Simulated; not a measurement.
Energy ranking of TiBr₂ structures

All numbers below come from DFT PBE, scalar-relativistic, plane waves, PAW. Settings: cutoff 420 eV, Γ-centred meshes no coarser than 0.19 Å⁻¹ for metals and 0.3 Å⁻¹ for insulators (2π included), Gaussian smearing.

These are static lattice energies at zero pressure. The comparison covers the computed candidates alone. For metals, differences of a few meV/atom aren't resolved. No dispersion correction is applied, so the spacing between layers, chains or molecules is poorly fixed, and with it the volume and density (TiBr2 P-3m1, TiBr2 R-3m). Magnetic atoms first started from parallel or listed moments, and other orders weren't tried. The functional can misorder magnetic and non-magnetic phases.

```tsv
#	started from	space group	atoms	V (Å³/atom)	ΔE (meV/atom)	gap on mesh (eV)	net m per atom / largest site m (μB)
1	database cell	P-3m1 (No. 164)	3	30.0	0	0.00	0.67 / 1.52
2	cadmium chloride type	R-3m (No. 166)	3	29.6	0	0.00	0.67 / 1.52
3	sites of a reported TbCd2 cell	P6/mmm (No. 191)	3	25.1	1357	0.00	0.66 / 1.95
```

The first two are tied within the noise. The first: Space group P-3m1 (No. 164), trigonal, a = 3.737 Å, c = 7.442 Å. Around Ti lie 6 Br at 2.68 Å; around Br lie 3 Ti at 2.68 Å. Its energy against the elements is -1.06 eV/atom. Energies over the elements count from the lowest elemental structures computed at the same level, with no empirical corrections.

Space group P-3m1 (No. 164). a = 3.737 Å, b = 3.737 Å, c = 7.442 Å, α = 90.00°, β = 90.00°, γ = 120.00°
```
atom  site  symmetry       x       y       z
  Ti    1a      -3m.  0.0000  0.0000  0.0000
  Br    2d       3m.  0.3333  0.6667  0.2145
```

The second: Space group R-3m (No. 166), trigonal, a = 3.738 Å, c = 21.993 Å. Ti is coordinated by 6 Br at 2.68 Å; Br has 3 Ti at 2.68 Å.

Time and hardware: 8 of the runs behind this (inputs of 2 to 4 atoms) took 5.6 s to 2.6 min of wall time each (median 51 s), on 1 to 4 threads of various Arm Neoverse and Intel Xeon processors (where recorded). Launch command of the longest: `dft run input.yaml --threads 1 --pin off --max-ram 2560MiB --backend cpu --events-out ev --progress --plain --runs-dir out`. Some hosts were shared, and the program was a development build.
